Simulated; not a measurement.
LaP: the effect of functional

Crystal: LaP.

```
La P
1.0
     0.00000    3.07158    3.07158
     3.07158    0.00000    3.07158
     3.07158    3.07158    0.00000
La P
1 1
Direct
  0.00000 0.00000 0.00000
  0.50000 0.50000 0.50000
```

The cell isn't the ideal one: volume scaled by 1.06.

Alike in all runs:

- Program: an electronic-structure code
- Task: single point
- Potentials or basis: built-in PAW
- k mesh: 8 × 8 × 8
- Occupations: fermi-dirac, width 0.05 eV
- Spin: no spin polarisation

Task: One run gave: gap on the mesh 0.19 eV; pressure -2.5 GPa. Which functional did it use?
A. PBEsol
B. r2SCAN
C. LDA

Result: B.

```tsv
functional	cutoff	gap on the mesh (eV)	pressure (GPa)
LDA	420 eV (not typed: the program's choice for these potentials)	none	-6.7
PBEsol	420 eV (not typed: the program's choice for these potentials)	none	-5.4
r2SCAN	500 eV (not typed: the program's choice for these potentials)	0.19	-2.5
```

Caveats: the PAW data sets come from PBE, with cores solved anew for the run's functional, which leaves a small shift of forces and pressure; the magnetic or orbital state may not be the lowest (some runs); spin-orbit coupling is left out, which moves the levels of the heavy elements (some runs).

A k mesh can miss the band edges.

A gap of «none» marks a metal or a gap under the smearing width.

Wall-clock times with 2 atoms in the input: LDA single point, 0.92 s on 2 threads of Arm Neoverse V1; PBEsol single point, 0.96 s on 2 threads of Arm Neoverse V1; r2SCAN single point, 3.9 s on one thread of Intel Xeon at 2.3 GHz. This isn't a like-for-like benchmark. The hosts were shared, and the program was a development build.
